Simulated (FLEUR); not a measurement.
TiRh: single point with PBEsol

TiRh:

```
Rh Ti
1.0
     2.77381    0.00000    0.00000
     0.00000    2.77381    0.00000
     0.00000    0.00000    3.10986
Rh Ti
1 1
Direct
  0.00000 0.00000 0.00000
  0.50000 0.50000 0.50000
```

```yaml
Program: FLEUR MaX-R8.1 (later development tree)
Task: single point
Functional: PBEsol
Potentials_or_basis: all-electron
Basis: FLAPW
Kmax: 4.92 1/bohr
k_mesh: 9 × 9 × 8
Occupations: fermi-dirac, width 0.05 eV
Spin: no spin polarisation
Gmax: 15.3 1/bohr
Muffin-tin_radii: Rh 2.34, Ti 1.99 bohr
lmax: Rh 9, Ti 8
lnonsphr: Rh 9, Ti 8
Local_orbitals_a_species: Rh 5, Ti 5
Max_iterations: 60
Mixing_factor: 0.05
Mixer: Anderson
Mixer_history: 15
Density_convergence: 1e-05 me/bohr^3
```

```json
{
 "Band gap on the k mesh": "none (metal or under the smearing width)",
 "Valence electrons inside the program's atomic spheres": "Rh 15.71; Ti 9.68 (radii Rh 2.34, Ti 1.99 bohr)"
}
```

Levels at points of the mesh, in eV from the Fermi level:
| k point | band 12 | band 13 | band 14 | band 15 | band 16 | band 17 |
| --- | --- | --- | --- | --- | --- | --- |
| (0.00, 0.00, 0.00) | -3.23 | -3.23 | -2.27 | 0.33 | 1.60 | 3.39 |
| (0.00, 0.00, 0.50) | -2.89 | -2.89 | -2.00 | -1.70 | -0.22 | 0.87 |

Core levels (eV from the Fermi level):
```
atom                                                                                                                             levels
1 Rh  1s1/2 -23010.0, 2s1/2 -3332.9, 2p1/2 -3086.1, 2p3/2 -2941.6, 3s1/2 -592.9, 3p1/2 -496.3, 3p3/2 -471.5, 3d3/2 -300.4, 3d5/2 -295.5
2 Ti                                                                            1s1/2 -4856.0, 2s1/2 -530.3, 2p1/2 -441.8, 2p3/2 -436.1
```

Run time: 82 s on 1 thread of Arm Neoverse V1, with other jobs on the host, peak memory 0.07 GiB.
